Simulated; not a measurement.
# YAs: a single-point run

The task is a single-point run on YAs. The structure is shown as the input types it.

The COD entry's cell or inner coordinates are ideal or old and differ from later refinements, so a difference from it is no clean test against experiment.

Program: an electronic-structure code. Level of theory: density functional or hybrid calculation with the settings of its input, plane waves (as first typed). These are calculated values, not measurements.

1 further run of the same task is left out (it didn't finish).

## (1) Starting point

It takes space group Fm-3m (No. 225, cubic). The conventional cell has a = 5.826 Å, b = 5.826 Å, c = 5.826 Å, α = 90.00°, β = 90.00°, γ = 90.00°. Y (site symmetry m-3m) has 6 As at 2.91 Å as nearest neighbours. As (site symmetry m-3m) has 6 Y at 2.91 Å as nearest neighbours.

Structure file:

```xyz
2
Lattice="0.0000 2.9128 2.9128 2.9128 0.0000 2.9128 2.9128 2.9128 0.0000" Properties=species:S:1:pos:R:3 pbc="T T T"
Y     2.9128    2.9128    2.9128
As    0.0000    0.0000    0.0000
```

## (2) Running it

The input, input.yaml:

```yaml
crystal:
  lattice:
    - [0.0, 2.9127986579, 2.9127986579]
    - [2.9127986579, 0.0, 2.9127986579]
    - [2.9127986579, 2.9127986579, 0.0]
  atoms:
    - { symbol: "Y", position: [0.5, 0.5, 0.5] }
    - { symbol: As, position: [0.0, 0.0, 0.0] }
kpoints:
  mp_grid: { grid: [6, 6, 6] }
hamiltonian:
  xc: pbe
scf:
  occupations: { method: fermi_dirac, width: 0.02 }
  n_extra_bands: 4
  max_iter: 62
output:
  forces: true
  stress: true
  eigenvalues: true
basis:
  ecutwfc: 40
```

Launch:

```bash
$ dft run input.yaml --threads 4 --pin off --max-ram 3686MiB --backend cpu --events-out ev --progress --plain --runs-dir out
```

**Question.** How will this run end, and is anything wrong with its input?

The run converged and reported no error, with warnings (cutoff below recommended). It gives a pressure of -3323 GPa, which is large.

The suspect setting: basis.ecutwfc is 40. The cutoff lies far under what these potentials need. The potentials' recommended cutoff is 420 eV.

To check: delete basis.ecutwfc (the default then holds).

Of two timed runs behind this (inputs of 2 atoms), the shorter needed 0.44 s of wall time and the longer 0.75 s, on 4 threads of Arm Neoverse N1. For example: PBE single point, 0.75 s. The hosts were shared, and the program was a development build.
